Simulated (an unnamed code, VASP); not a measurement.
# CsH: VASP beside the unnamed code

File INCAR:

```
ALGO     = Normal         # electronic algorithm
EDIFF    = 1E-7           # SCF threshold, eV
ENCUT    = 520            # plane-wave cutoff, eV
GGA      = PE             # functional
ISIF     = 2              # what is computed and relaxed
ISMEAR   = -1             # smearing method
LASPH    = True           # aspherical terms in the spheres
LCHARG   = False          # write CHGCAR
LREAL    = False          # projectors in reciprocal space
LWAVE    = False          # write WAVECAR
NBANDS   = 12             # bands
NELM     = 60             # most SCF steps
PREC     = Accurate       # precision mode
SIGMA    = 0.05           # smearing width, eV
```

File KPOINTS:

```
k-points
0
Gamma
  7 7 7
```

POSCAR

```
CsH
1.0
    3.7927808649      0.0000000000      0.0000000000
    0.0000000000      3.7927808649      0.0000000000
    0.0000000000      0.0000000000      3.7927808649
Cs H
1 1
Direct
    0.0000000000      0.0000000000      0.0000000000
    0.5000000000      0.5000000000      0.5000000000
```

Contents of input.yaml:

```yaml
crystal:
  lattice:
    - [3.7927808649, 0.0, 0.0]
    - [0.0, 3.7927808649, 0.0]
    - [0.0, 0.0, 3.7927808649]
  atoms:
    - { symbol: Cs, position: [0.0, 0.0, 0.0] }
    - { symbol: H, position: [0.5, 0.5, 0.5] }
hamiltonian:
  xc: pbe
  pseudopotentials: { kind: paw }
kpoints:
  mp_grid: { grid: [7, 7, 7] }
scf:
  occupations: { method: fermi_dirac, width: 0.05 }
output:
  forces: true
  stress: true
  eigenvalues: true
```

Change from the starting cell: volume scaled by 0.98.

Alike in both runs: task single point; functional PBE; k mesh 7 × 7 × 7; occupations fermi-dirac, width 0.05 eV; no spin polarisation.

|  | VASP | unnamed code |
| --- | --- | --- |
| version | VASP 6.6.1 | unnamed code |
| potentials or method | VASP PAW PBE potentials, release 64 (Cs_sv, H) | unnamed-code PAW |
| plane-wave cutoff (eV) | 520 | 420 |
| valence electrons in the cell | 10 | 10 |

|  | VASP | unnamed code | unnamed code less VASP |
| --- | --- | --- | --- |
| gap on the k mesh at the Fermi level (eV) | 3.10 | 3.13 | +0.027 |
| least direct gap on the mesh (eV) | 3.17 | 3.20 | +0.023 |
| pressure (GPa) | 0.7 | 0.6 | -0.05 |

With one functional, cell and mesh, what is left measures potentials, basis and numerics.

Caveats: spin-orbit coupling is left out, which moves the levels of the heavy elements; an odd mesh through Γ misses points on the zone boundary, where band edges often lie (VASP); odd divisions of the mesh miss points on the zone boundary, where band edges often lie, so the gap on the mesh can be too wide (unnamed code).

Time and hardware:

|  | VASP | unnamed code |
| --- | --- | --- |
| wall time | not given | 0.82 s |
| run on | 1 core | 1 thread |
| processor | Intel Xeon 6975P-C (Granite Rapids) | Intel Xeon at 2.3 GHz |
| launch command | `mpirun -np 1 vasp_std > vasp.out` | `dft run input.yaml --threads 1 --pin off --max-ram 3584MiB --backend cpu --events-out ev --progress --plain --runs-dir out` |

Each run was timed once on a host shared with other jobs, which can slow it. A run may also have computed things that aren't shown. The unnamed code was a development build.
